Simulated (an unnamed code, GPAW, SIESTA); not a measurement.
**Ti2CN: 3 runs at one level of theory**

```xyz
4
Lattice="1.5136 0.8739 4.9555 -1.5136 0.8739 4.9555 0.0000 -1.7478 4.9555" Properties=species:S:1:pos:R:3 pbc="T T T"
Ti    0.0000    0.0000    3.7280
Ti    0.0000    0.0000   11.1385
N     0.0000    0.0000    7.4333
C     0.0000    0.0000    0.0000
```

The cell comes from a database or a generator and needn't be the stable form of this composition.

Alike in all runs: task single point; functional PBEsol; k mesh 10 × 10 × 10; occupations fermi-dirac, width 0.05 eV; no spin polarisation; no spin-orbit coupling. Pressure is positive in compression and, in plane waves, holds the error of the finite cutoff.

| program and potentials | plane-wave cutoff (eV) | notes | pressure (GPa) | largest force (eV/Å) |
| --- | --- | --- | --- | --- |
| SIESTA, files PseudoDojo sr-pbesol-0.4.1-standard, DZP (energy shift 0.003 Ry; two zetas on semicore shells) | - | atomic basis | -4.53 | 0.019 |
| unnamed code, all-electron LAPW, scalar-relativistic | - | - | -6.76 | 0.103 |
| GPAW, PAW data sets generated for this functional | 800 | - | -6.01 | 0.097 |

Force on atom 1 (Ti), eV/Å:

```json
{"program and potentials": "unnamed code, all-electron LAPW, scalar-relativistic", "x": "0.000", "y": "0.000", "z": "-0.103"}
{"program and potentials": "GPAW, PAW data sets generated for this functional", "x": "0.000", "y": "0.000", "z": "-0.097"}
```

The pressure spans -6.76 (unnamed code, all-electron LAPW, scalar-relativistic) to -4.53 GPa (SIESTA, files PseudoDojo sr-pbesol-0.4.1-standard, DZP (energy shift 0.003 Ry; two zetas on semicore shells)), with all-electron results at -6.76. Rows in atomic bases carry the error of their basis and grid, which can be large.

Differences between rows come from potentials, basis sets and numerical settings, since the functional is the same but for its coding. Runs on potential files found faulty are left out.

Wall-clock times with 4 atoms in the input: PBEsol single point in the unnamed code, 29 s on 2 threads of Arm Neoverse V2. Each time covers all that its run computed. The hosts were shared with other jobs. The unnamed code was a development build.
